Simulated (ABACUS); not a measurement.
Something may be wrong with this ABACUS 3.10.1 calculation of TiSe2.

File INPUT:

```
INPUT_PARAMETERS
suffix              TiSe2
calculation         scf
basis_type          pw
pseudo_dir          ./
symmetry            1
dft_functional      pbe
ecutwfc             87
pseudo_rcut         7
nspin               1
nbands              27
ks_solver           dav
smearing_method     fd
smearing_sigma      0.00367493
scf_thr             1e-08
scf_nmax            75
mixing_type         broyden
mixing_beta         0.7
cal_force           1
cal_stress          1
gamma_only          1
```

File STRU:

```
ATOMIC_SPECIES
Se 78.9710 Se.upf
Ti 47.8670 Ti.upf

LATTICE_CONSTANT
1.8897261246

LATTICE_VECTORS
3.5360000000 0.0000000000 0.0000000000
-1.7680000000 3.0622658278 0.0000000000
0.0000000000 0.0000000000 6.0040000000

ATOMIC_POSITIONS
Direct

Se
0.0
2
0.6666666667 0.3333333333 0.7448000000 1 1 1
0.3333333333 0.6666666667 0.2552000000 1 1 1

Ti
0.0
1
0.0000000000 0.0000000000 0.0000000000 1 1 1
```

Contents of KPT:

```
K_POINTS
0
Gamma
6 6 4 0 0 0
```

Potentials or basis: unnamed-code NC PBE, plane waves.

The run is started by

```bash
$ OMP_NUM_THREADS=4 abacus > log
```

running log:

```text
[... set-up lines left out ...]
 PW ALGORITHM --------------- ION=   1  ELEC=   1--------------------------------

 Density error is 0.517848147554
                          Error Threshold = 0.01
----------------------------------------------------------
     Energy           Rydberg                 eV
----------------------------------------------------------
 E_KohnSham     -602.9827789488      -8204.0015895784
 E_Harris       -598.6480533566      -8145.0246222580
 E_Fermi        0.7847351342         10.6768692456
----------------------------------------------------------
[... 267 lines left out ...]
 Density error is 1.78605976551e-09
                          Error Threshold = 1.02104165538e-10
----------------------------------------------------------
     Energy           Rydberg                 eV
[... 17 lines left out ...]
 EFERMI = 11.195824626 eV

[... 31 lines left out ...]
 TOTAL-FORCE (eV/Angstrom)
------------------------------------------------------------------------------------------
                       Se1         0.0000000000         0.0000000000         2.8437179974
                       Se2         0.0000000000         0.0000000000        -2.8437179974
                       Ti1         0.0000000000         0.0000000000         0.0000000000
------------------------------------------------------------------------------------------

----------------------------------------------------------------
 TOTAL-STRESS (KBAR)
----------------------------------------------------------------
       503.9397651511        -0.0000000000         0.0000000000
        -0.0000000000       503.9397651451        -0.0000000000
         0.0000000000         0.0000000000       210.3354893993
----------------------------------------------------------------
 TOTAL-PRESSURE: 406.071673 KBAR

 --------------------------------------------
 !FINAL_ETOT_IS -8206.5899959210000816 eV
 --------------------------------------------
```

On the terminal:

```text
[... set-up lines left out ...]
[... 49 lines left out ...]
 TOTAL-PRESSURE: 406.071673 KBAR
```

What happened, and what is wrong with the input?

Self-consistency was reached. The input holds a flaw that was put in on purpose: gamma_only with plane waves or a mesh (gamma_only = 1). The program doesn't stop on it, so the numbers can't be trusted though the run ends normally.

The PBE single point behind this (3 atoms in its input) took 8.9 s of wall time on 4 threads of Intel Xeon Platinum 8375C (Ice Lake). The host was shared with other jobs, which can slow a run.
